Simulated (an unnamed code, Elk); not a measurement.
**KCl: Kohn–Sham core eigenvalues**

```xyz
2
Lattice="3.6340 0.0000 0.0000 0.0000 3.6340 0.0000 0.0000 0.0000 3.6340" Properties=species:S:1:pos:R:3 pbc="T T T"
K     0.0000    0.0000    0.0000
Cl    1.8170    1.8170    1.8170
```

Atom numbers follow the list: K1, Cl2.

The cell is COD entry 1000050, as deposited and not checked against the literature; nothing was relaxed.

Method: DFT, PBE, all-electron APW+lo, Dirac cores, scalar-relativistic bands in Elk 11.2.3 with local patches.

Sampling and basis: a Γ-centred 7×7×7 k mesh, Fermi–Dirac smearing of 0.0136 eV, R·Kmax = 8 on the mean sphere radius, lmax = 10, no spin polarisation; local orbitals for empty d or f shells were added to the species files; the unnamed code's LAPW agrees with Elk's plain run of this crystal within 0.15 eV in the gap (where the two part, Elk's levels and gaps are left out).

Levels are Kohn–Sham eigenvalues in eV below the valence-band top. Cores are solved by the Dirac equation on point nuclei, without Breit or QED terms; the bands are scalar-relativistic. These are initial-state values: measured binding energies are usually larger (except deep s levels of the heaviest atoms), while splittings and shifts carry over better.

K1 (sphere radius 2.40 bohr, 17.61 e inside): 1s 3514.1, 2s 345.64, 2p1/2 274.28, 2p3/2 271.39
Cl2 (sphere radius 2.20 bohr, 15.72 e inside): 1s 2741.9, 2s 243.61, 2p1/2 183.65, 2p3/2 181.96

Question: What are the spin–orbit splittings of the core shells of Cl2?

Answer: 2p 1.7 eV.

Shifts from these values (positive: deeper below the valence-band top) under changes of the run:

| change | K1 1s (eV) | K1 2p3/2 (eV) | Cl2 1s (eV) | Cl2 2p3/2 (eV) |
| --- | --- | --- | --- | --- |
| volume scaled by 0.94 | -0.11 | -0.11 | +0.01 | +0.03 |
| volume scaled by 0.98 | -0.04 | -0.04 | 0.00 | +0.01 |
| volume scaled by 1.01 | +0.02 | +0.02 | 0.00 | 0.00 |
| volume scaled by 1.04 | +0.08 | +0.07 | 0.00 | -0.02 |
| volume scaled by 0.96 | -0.07 | -0.07 | 0.00 | +0.02 |
| volume scaled by 0.99 | -0.02 | -0.02 | 0.00 | 0.00 |
| volume scaled by 1.02 | +0.04 | +0.04 | 0.00 | -0.01 |
| volume scaled by 1.06 | +0.11 | +0.11 | -0.01 | -0.02 |

Wall time of the runs with 2 atoms in the input: unnamed code, 4.8 s on one thread (processor not recorded). Some hosts were shared with other jobs. The unnamed code was a development build.
